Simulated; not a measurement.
CdAu under changes of volume

One of the cells (18.297 Å³/atom); the others are scaled copies at fixed shape and fractional positions:

```
Au Cd
1.0
     3.32000    0.00000    0.00000
     0.00000    3.32000    0.00000
     0.00000    0.00000    3.32000
Au Cd
1 1
Direct
  0.00000 0.00000 0.00000
  0.50000 0.50000 0.50000
```

```yaml
Program: an electronic-structure code
Functional: PBE
Potentials_or_basis: built-in PAW
Cutoff: "420 eV (not typed: the program's choice for these potentials)"
k_mesh: 8 × 8 × 8
Occupations: fermi-dirac, width 0.05 eV
Spin: no spin polarisation
```

```tsv
volume (Å³/atom)	energy over the lowest point (meV/atom)	pressure (GPa)
17.199	?	?
17.565	66.17	12.6
17.931	40.94	9.5
18.297	22.45	6.7
18.663	9.91	4.3
19.029	2.63	2.1
19.395	0.00	0.2
```

**Question.** What does the run at 17.199 Å³/atom give?

**Answer.** Energy over the lowest point 99.01 meV/atom; pressure 16.1 GPa.

Worked out: A Birch-Murnaghan fit of order 3 (a polynomial in V^(-2/3)) to the other rows has its minimum at 19.44 Å³/atom, just outside them, with B0 = V·E''(V) = 94 GPa and B' = 5.6. It gives 99.03 meV/atom at 17.199 Å³/atom, against the run's 99.01, and -dE/dV = 16.2 GPa, against 16.1.

Energies are extrapolated to zero smearing.

Timing: 7 timed runs behind this (PBE single point; inputs of 2 atoms) needed 0.93 to 1.2 s of wall time each (median 0.95 s), on 2 threads of Arm Neoverse V1. Launch command: `dft run input.yaml --threads 2 --pin off --max-ram 5120MiB --backend cpu --events-out ev --progress --plain --runs-dir out`. The hosts were shared with other jobs. The program was a development build.
